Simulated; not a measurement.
# W on a Ta site in TaN

All numbers below come from DFT PBE, scalar-relativistic, plane waves, PAW. Run with 420 eV cutoff, 5×5×5 k-mesh, Gaussian smearing of 0.10 eV, no spin polarisation.

Host crystal, relaxed:

```cif
data_structure
_symmetry_space_group_name_H-M 'P 1'
_symmetry_Int_Tables_number 1
_cell_length_a 5.2636
_cell_length_b 5.2636
_cell_length_c 2.9218
_cell_angle_alpha 90.000
_cell_angle_beta 90.000
_cell_angle_gamma 120.000
_cell_volume 70.10
loop_
_atom_site_label
_atom_site_type_symbol
_atom_site_fract_x
_atom_site_fract_y
_atom_site_fract_z
_atom_site_occupancy
Ta1 Ta 0.00000 0.00000 0.00000 1
Ta2 Ta 0.33333 0.66667 0.50000 1
Ta3 Ta 0.66667 0.33333 0.50000 1
N1 N 0.50000 0.00000 0.00000 1
N2 N 0.50000 0.50000 0.00000 1
N3 N 0.00000 0.50000 0.00000 1
```

Supercell of 18 atoms, rows in host cell vectors: 1 0 1; 0 1 1; -1 -1 1. Atoms relax at the host's cell, keeping the symmetry that the supercell leaves at the site. The cell is small, so energies carry finite-size errors of tenths of an eV. The host is a metal. Atoms are taken from and returned to the elements' standard states.

A cell with an odd number of electrons and no spin polarisation is a metal by construction and may be lower with spin. Spin-orbit coupling is left out, which matters for the bands and energies of heavy elements.

Defect: W on a Ta site set at (0.000, 0.000, 0.000) of the host cell. Before relaxation its nearest neighbours are 6 N at 2.63 Å, 2 Ta at 2.92 Å.

| charge | E_f at the valence band top (eV) | moment (μB) | largest move (Å) | atoms near the site |
| --- | --- | --- | --- | --- |
| 0 | 1.80 | 0.00 | 0.07 | 6 N at 2.70 Å, 2 Ta at 2.87 Å |

Timing: 5 of the runs behind this took 3.5 to 28 s of wall time each (median 5.4 s), on 1 to 4 threads of AMD EPYC 9B14 (Zen 4) or Intel Xeon at 2.6 GHz (Ice Lake), where recorded. Among them: PBE single point, 5.8 s on 4 threads; PBE relaxation, 28 s on 4 threads. Launch command of the longest: `dft run input.yaml --threads 4 --pin off --max-ram 10240MiB --backend cpu --events-out ev --progress --plain --runs-dir out`. Each time covers all that its run computed. Some machines were shared with other jobs. The program was a development build.
